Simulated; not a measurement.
The system is AlIr.

```xyz
2
Lattice="2.9946 0.0000 0.0000 0.0000 2.9946 0.0000 0.0000 0.0000 2.9946" Properties=species:S:1:pos:R:3 pbc="T T T"
Ir    1.4973    1.4973    1.4973
Al    0.0000    0.0000    0.0000
```

The cell comes from a database or a generator and needn't be the stable form of this composition.

* Program: an electronic-structure code
* Task: relaxation of cell and atoms
* Functional: RPBE
* Potentials or basis: built-in PAW
* Cutoff: 420 eV (not typed: the program's choice for these potentials)
* k mesh: 9 × 9 × 9
* Occupations: fermi-dirac, width 0.05 eV
* Spin: no spin polarisation

At the start: volume 13.43 Å³/atom.

Question: Where does the relaxation end?

Answer: It ends after 5 steps and the volume is 13.91 Å³/atom (+3.6 %); space group Pm-3m (No. 221, to 0.05 Å).

The path:
```csv
step,energy change (eV),largest force (eV/Å),volume (Å³)
1,0.0000,0.0000,26.85
2,-0.0203,0.0000,28.24
3,-0.0246,0.0000,27.86
4,-0.0246,0.0000,27.83
5,-0.0251,0.0000,27.83
```

Final structure:
```
Ir Al
1.0
     3.03042    0.00000    0.00000
     0.00000    3.03042    0.00000
     0.00000    0.00000    3.03042
Ir Al
1 1
Direct
  0.50000 0.50000 0.50000
  0.00000 0.00000 0.00000
```

Caveat: the plane-wave basis is chosen anew once the cell has moved, so the energies of steps on either side of that aren't comparable; the PAW data sets come from PBE, with cores solved anew for the run's functional, which leaves a small shift of forces and pressure.

Run time: the RPBE cell relaxation behind this (2 atoms in its input) needed 2.6 s on 2 threads of AMD EPYC 7R13 (Zen 3), with a peak memory of 0.35 GiB. Launch command: `dft run input.yaml --threads 2 --pin off --max-ram 5632MiB --backend cpu --events-out ev --progress --plain --runs-dir out`. The host was shared, and the program was a development build.
